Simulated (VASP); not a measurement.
# RbCl (strained measured structure), PBE single-point calculation: VASP's output and the unnamed code's

POSCAR

```
Rb Cl
 1.0000000000000000
     0.0000000000000000    3.2168024021999999    3.3057264434999998
     3.2168024021999999    0.0000000000000000    3.3057264434999998
     3.2168024021999999    3.2168024021999999    0.0000000000000000
 Rb  Cl
   1   1
Cartesian
  0.0000000000000000  0.0000000000000000  0.0000000000000000
  3.2168024021999999  3.2168024021999999  3.3057264434999998
```

VASP ran with the recommended PBE PAW datasets (16 valence electrons in the cell).

From OUTCAR

```
k-points           NKPTS =     30   k-points in BZ     NKDIM =     30   number of bands    NBANDS=     15

   NELECT =      16.0000    total number of electrons

   dimension x,y,z NGX =    36 NGY =   36 NGZ =   36
   dimension x,y,z NGXF=    72 NGYF=   72 NGZF=   72

  energy-cutoff  :      520.00
  volume of cell :       68.41
      direct lattice vectors                 reciprocal lattice vectors
     0.000000000  3.216802402  3.305726443    -0.155433856  0.155433856  0.151252685
     3.216802402  0.000000000  3.305726443     0.155433856 -0.155433856  0.151252685
     3.216802402  3.216802402  0.000000000     0.155433856  0.155433856 -0.151252685

 k-points in reciprocal lattice and weights: KPOINTS created by Atomic Simulation Env
   0.00000000  0.00000000  0.00000000       0.005
   0.16666667  0.00000000  0.00000000       0.037
   0.33333333 -0.00000000  0.00000000       0.037
   0.50000000  0.00000000  0.00000000       0.019
   0.16666667  0.16666667  0.00000000       0.009
   0.33333333  0.16666667  0.00000000       0.037
   0.50000000  0.16666667  0.00000000       0.037
  -0.33333333  0.16666667  0.00000000       0.037
   ...

 E-fermi :  -1.2920

 k-point     1 :       0.0000    0.0000    0.0000
  band No.  band energies     occupation
      1     -25.5462      2.00000
      2     -13.7569      2.00000
      3      -9.5971      2.00000
      4      -9.5971      2.00000
      5      -9.5926      2.00000
      6      -1.7462      2.00000
      7      -1.7054      2.00000
      8      -1.7054      2.00000
      9       3.4079      0.00000
     10       6.1849      0.00000
     11       6.3578      0.00000
     12       6.3578      0.00000
     13       7.2382      0.00000
     14       7.3861      0.00000
     15      10.5211      0.00000

 k-point     2 :       0.1667    0.0000    0.0000
  band No.  band energies     occupation
      1     -25.5413      2.00000
      2     -13.7768      2.00000
      3      -9.5998      2.00000
      4      -9.5979      2.00000
      5      -9.5848      2.00000
      6      -1.9948      2.00000
      7      -1.8282      2.00000
      8      -1.8104      2.00000
      9       4.0528      0.00000
     10       6.1306      0.00000
     11       6.6133      0.00000
     12       6.7108      0.00000
     13       7.6663      0.00000
     14       7.8320      0.00000
     15      11.6180      0.00000

 k-point     3 :       0.3333   -0.0000    0.0000
  band No.  band energies     occupation
      1     -25.5314      2.00000
      2     -13.8163      2.00000
      3      -9.6130      2.00000
      4      -9.5995      2.00000
      5      -9.5619      2.00000
      6      -2.4492      2.00000
      7      -2.0087      2.00000
      8      -2.0078      2.00000
      9       5.4180      0.00000
     10       6.1688      0.00000
     11       7.6194      0.00000
     12       7.6916      0.00000
     13       8.7474      0.00000
     14       8.9586      0.00000
     15      11.3741      0.00000

 k-point     4 :       0.5000    0.0000    0.0000
  band No.  band energies     occupation
      1     -25.5264      2.00000
      2     -13.8358      2.00000
      3      -9.6196      2.00000
      4      -9.6002      2.00000
      5      -9.5505      2.00000
      6      -2.6455      2.00000
      7      -2.1009      2.00000
      8      -2.0935      2.00000
      9       6.1677      0.00000
     10       6.4018      0.00000
     11       8.5541      0.00000
     12       8.6141      0.00000
     13       9.7063      0.00000
     14       9.8899      0.00000
     15      10.4105      0.00000

 k-point     5 :       0.1667    0.1667    0.0000
  band No.  band energies     occupation
      1     -25.5402      2.00000
      2     -13.7671      2.00000
      3      -9.6239      2.00000
      4      -9.6239      2.00000
      5      -9.5849      2.00000
      6      -2.1157      2.00000
      7      -1.7406      2.00000
      8      -1.7406      2.00000
      9       4.1717      0.00000
     10       5.5815      0.00000
     11       7.0604      0.00000
     12       7.0604      0.00000
     13       7.5993      0.00000
     14       7.9781      0.00000
     15      11.8242      0.00000

 k-point     6 :       0.3333    0.1667    0.0000
  band No.  band energies     occupation
      1     -25.5323      2.00000
      2     -13.7811      2.00000
      3      -9.6392      2.00000
      4      -9.6383      2.00000
      5      -9.6164      2.00000
      6      -2.3180      2.00000
      7      -1.9095      2.00000
      8      -1.8537      2.00000
      9       5.1893      0.00000
     10       5.4794      0.00000
     11       7.7803      0.00000
     12       8.0088      0.00000
     13       8.2143      0.00000
     14       8.7098      0.00000
     15      11.2257      0.00000

 ...

  Total        0.9085816      0.9085816      0.4163965      0.0000000     -0.0000000      0.0000000
  in kB       21.2779041     21.2779041      9.7515133      0.0000000     -0.0000000      0.0000000
  external PRESSURE =      17.4357738 kB  Pullay stress =       0.0000000 kB

 POSITION                                       TOTAL-FORCE (eV/Angst)
 -----------------------------------------------------------------------------------
      0.00000      0.00000      0.00000        -0.000000     -0.000000      0.000000
      3.21680      3.21680      3.30573         0.000000      0.000000     -0.000000
 -----------------------------------------------------------------------------------
    total drift:                                0.000000      0.000000      0.000000

  FREE ENERGIE OF THE ION-ELECTRON SYSTEM (eV)
  ---------------------------------------------------
  free  energy   TOTEN  =        -6.6375676777 eV

  energy  without entropy=       -6.6375676777  energy(sigma->0) =       -6.63756768
```

The two codes use different PAW datasets and cutoffs. VASP's cell holds 16 valence electrons and the unnamed code's 16. The unnamed code's stress includes a Pulay correction; VASP's doesn't.

**Question.** What does the unnamed code give for the same cell and level of theory?

**Answer.** gap between bands v and c 5.12 eV; least direct gap 5.12 eV; pressure 1.7 GPa.

The unnamed code printed

```
SCF 1 converged in 6 iterations: F = -4350.728310 eV  dr2 = 1.96e-11
  greatest PAW one-centre occupation: 0.973 electrons in one spin orbital (limit 2), on the Rb atom at site 0 (counted from 0), in its partial waves of l = 0
NSCF: frozen V_eff on 6 k-points
SCF converged after 6 iterations
Free energy (F): -4350.728310 eV
Harris-Foulkes:  -4350.728310 eV  (|F-HF|=6.18e-11)
Internal energy: -4350.728310 eV  (E = F + TS)
E sigma→0 (E₀):  -4350.728310 eV
Fermi energy:    3.865466 eV
--- Per-component energies (eV) ---
  E_band       = -100.964783
  E_kinetic    = 355.640253
  E_local      = -793.396226  (includes V_loc(G=0)·N_el)
  E_nonlocal   = 201.713790
  E_hartree    = 214.900192
  E_xc         = -239.170851
  E_vxc        = -260.814596  (∫ρ·V_xc dr)
  E_paw        = -3277.365255  (= ΣΔE_a)
  E_vpaw       = -33.908442  (= ΣTr[D̂ρ^β])
  E_aug_tail   = 0.000089  (compensation charges beyond the density's cutoff)
  E_ewald      = -813.050303
  E_smearing   = -0.000000  (= −TS)
  E_closure    = -0.000000  (closes the sum)
  Σ components = -4350.728310   (vs F -4350.728310, Δ=0.00e0)
--- Forces (eV/Å), atoms counted from 1 ---
  atom   1  Rb    -0.00000000     0.00000000    -0.00000000
  atom   2  Cl     0.00000000     0.00000000    -0.00000000
  max |Σ_I F_I| component: 1.22e-29 eV/Å
--- Stress (GPa, compression-positive) ---
        2.107519       0.000000       0.000000
        0.000000       2.107519       0.000000
        0.000000       0.000000       0.969550
  P = ⅓ Tr σ = 1.7282 GPa (17.282 kbar)
--- Band table (eV; the first three rows and the last of 30) ---
  k-point 0: bands = ["-22.5462", "-10.7555", "-6.5947", "-6.5947", "-6.5897", "1.2534", "1.2937", "1.2937", "6.4109", "9.1743", "9.3474", "9.3474"]
  k-point 1: bands = ["-22.5413", "-10.7755", "-6.5970", "-6.5955", "-6.5824", "1.0054", "1.1719", "1.1894", "7.0558", "9.1202", "9.6007", "9.6985"]
  k-point 2: bands = ["-22.5314", "-10.8151", "-6.6101", "-6.5970", "-6.5595", "0.5526", "0.9927", "0.9934", "8.4196", "9.1618", "10.6041", "10.6769"]
  k-point 29: bands = ["-22.5227", "-10.7062", "-6.8849", "-6.7024", "-6.7024", "0.9259", "1.2041", "1.2041", "7.4787", "9.5189", "11.1367", "11.3689"]
```

The PBE single point behind this (2 atoms in its input) needed 36 s (wall time) on one MPI rank of Intel Xeon Platinum 8488C. Launch command: `mpirun -np 1 vasp_std`. The host was shared with other jobs, which can slow a run.
